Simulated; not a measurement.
The cell is a 6-atom cell of SrHI started from a crystallographic database with hydrogen sites as listed; cell and atoms were relaxed with r2SCAN+rVV10. It is tetragonal, P4/nmm (No. 129); conventional cell a = 4.303 Å, c = 8.375 Å, 25.84 Å³ an atom. Sr has 4 H at 2.51 Å and 4 I at 3.38 Å; H has 4 Sr at 2.51 Å and 4 I at 3.52 Å; I has 4 Sr at 3.38 Å and 4 H at 3.52 Å.

3 runs of the program on this cell differ in the functional (and in the settings that go with it). Levels are in eV from each run's valence top; v1 is the last filled band, c1 the first empty one.

Run A, mean stress +0.7 GPa (compression positive):
```tsv
point	v5	v3	v1	c1	c2	c3
Γ	-1.39	-1.17	-0.83	3.94	4.12	5.23
X	-2.22	-1.14	-0.52	4.38	4.38	5.13
M	-2.02	-1.72	-1.48	3.71	3.71	6.97
```

Run B, mean stress +0.6 GPa (compression positive):
```tsv
point	v5	v3	v1	c1	c2	c3
Γ	-1.45	-1.28	-0.85	4.98	5.16	6.36
X	-2.43	-1.18	-0.55	5.44	5.44	6.25
M	-2.14	-1.81	-1.68	4.64	4.64	8.05
```

Run C, mean stress +0.6 GPa (compression positive):
```tsv
point	v5	v3	v1	c1	c2	c3
Γ	-1.44	-1.26	-0.85	4.42	4.60	5.79
X	-2.40	-1.17	-0.55	4.89	4.89	5.69
M	-2.12	-1.79	-1.66	4.09	4.09	7.48
```

Q: Match the runs to r2SCAN, HSE06, DDH-PBE0.

A: A is r2SCAN, B is DDH-PBE0, C is HSE06. In order of the gap: r2SCAN 3.71, HSE06 4.09, DDH-PBE0 4.64 eV.

The values are computed, spin-unpolarised, and not measurements.

Spin-orbit coupling is left out, which matters wherever the heavy atoms make up the band edges.

The stress of a hybrid is loosely converged in these runs.

The meshes of the hybrids are coarse, so their gaps aren't converged to the digits shown.

Timing: 7 timed runs behind this (inputs of 6 atoms) needed 6.6 to 63 s of wall time each (median 27 s), on 2 threads of AMD EPYC 7R13 (Zen 3), plus one NVIDIA H100 GPU for 3 of the runs. For example: PBE band structure, 6.6 s on 2 threads; r2SCAN single point, 7.2 s on 2 threads; HSE06 single point, 48 s on one NVIDIA H100 GPU, with 2 threads; r2SCAN+rVV10 relaxation, 63 s on 2 threads. This isn't a like-for-like benchmark. The hosts were shared with other jobs. The program was a development build.
